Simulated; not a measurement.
Relaxed structure of H2S on the (111) surface of Rh, one molecule per 25.4 Å² (the molecule's atoms stand last):

```
Rh S H
1.0
     5.41634    0.00000    0.00000
    -2.70817    4.69069    0.00000
     0.00000    0.00000   23.39912
Rh S H
12 1 2
Direct
  0.33333 0.16667 0.34189
  0.33333 0.66667 0.34189
  0.83333 0.16667 0.34189
  0.83333 0.66667 0.34189
  0.66549 0.33065 0.43461
  0.66542 0.83431 0.43465
  0.16674 0.33303 0.43326
  0.16895 0.83392 0.43454
  0.00067 0.49869 0.52520
  0.00118 0.00078 0.52525
  0.49895 0.49855 0.52534
  0.49976 0.99955 0.53202
  0.50821 0.99000 0.63004
  0.56374 0.25521 0.64692
  0.22894 0.87396 0.64626
```

Theory: DFT PBE, scalar-relativistic, plane waves, PAW. Plane waves to 420 eV, a k mesh through Γ of 4×4×1 on the computed 15-atom cell and Gaussian smearing (0.10 eV); no spin polarisation. A dipole correction removes the field between periodic images along c.

The slab and the molecular layer are also computed alone at these places.

(1) How does the adsorption energy per molecule split into interaction and deformation?

(2) How much charge moves across the plane at z = 13.60 Å, midway between slab and molecule?

(3) How does the density difference (whole less rigid parts, positive where electrons gather), summed over the plane, run along c?

Answers

(1) E_ads = -0.719 eV: interaction of the rigid parts -0.787 eV, deformation of the slab +0.073 eV, deformation of the molecule with its lateral interactions -0.005 eV.

(2) About 0.04 electrons a cell move down to the slab; half the integral of |Δρ| is 0.56 e.

(3) (z (Å), Δρ (e/Å)): (6.14, -0.007), (6.29, -0.007), (6.43, -0.008), (6.58, -0.008), (6.87, -0.005), (7.02, 0.000), (7.17, 0.008), (7.31, 0.016), (7.46, 0.025), (7.60, 0.029), (7.75, 0.014), (7.90, -0.025), (8.19, 0.006), (8.34, 0.024), (8.48, 0.017), (8.63, 0.007), (8.77, 0.001), (8.92, -0.004), (9.07, -0.007), (9.21, -0.008), (9.51, 0.001), (9.65, 0.018), (9.80, 0.039), (9.94, 0.007), (10.09, -0.077), (10.24, -0.081), (10.38, 0.007), (10.68, 0.061), (10.82, 0.052), (10.97, 0.036), (11.11, 0.011), (11.26, -0.016), (11.41, -0.043), (11.55, -0.058), (11.70, -0.057), (11.99, -0.010), (12.14, 0.067), (12.28, 0.047), (12.43, -0.079), (12.58, -0.049), (12.72, 0.039), (12.87, 0.012), (13.02, -0.011), (13.31, 0.117), (13.45, 0.180), (13.60, 0.205), (13.75, 0.181), (13.89, 0.111), (14.04, 0.009), (14.19, -0.093), (14.48, -0.152), (14.62, -0.079), (14.77, 0.017), (14.92, 0.077), (15.06, 0.078), (15.21, 0.036), (15.36, -0.015), (15.50, -0.053), (15.79, -0.074), (15.94, -0.067), (16.09, -0.056), (16.23, -0.044), (16.38, -0.034), (16.53, -0.025), (16.67, -0.018), (16.82, -0.013), (17.11, -0.006), (17.26, -0.004), (17.40, -0.003), (17.55, -0.002)

Wall times, where recorded: PBE cell relaxation, 2.7 s on 4 threads; PBE single point (3 runs, 3 to 15 atoms), 1.7 to 21 s each on 4 threads; PBE relaxation (5 runs, 3 to 15 atoms), 30 s to 13 min each on 1 to 4 threads. They ran on Arm Neoverse V2 (where recorded). Launch command of the longest: `dft run input.yaml --threads 4 --pin off --max-ram 12288MiB --backend cpu --events-out ev --progress --plain --runs-dir out`. Each time covers all that its run computed. Some hosts were shared with other jobs. The program was a development build.
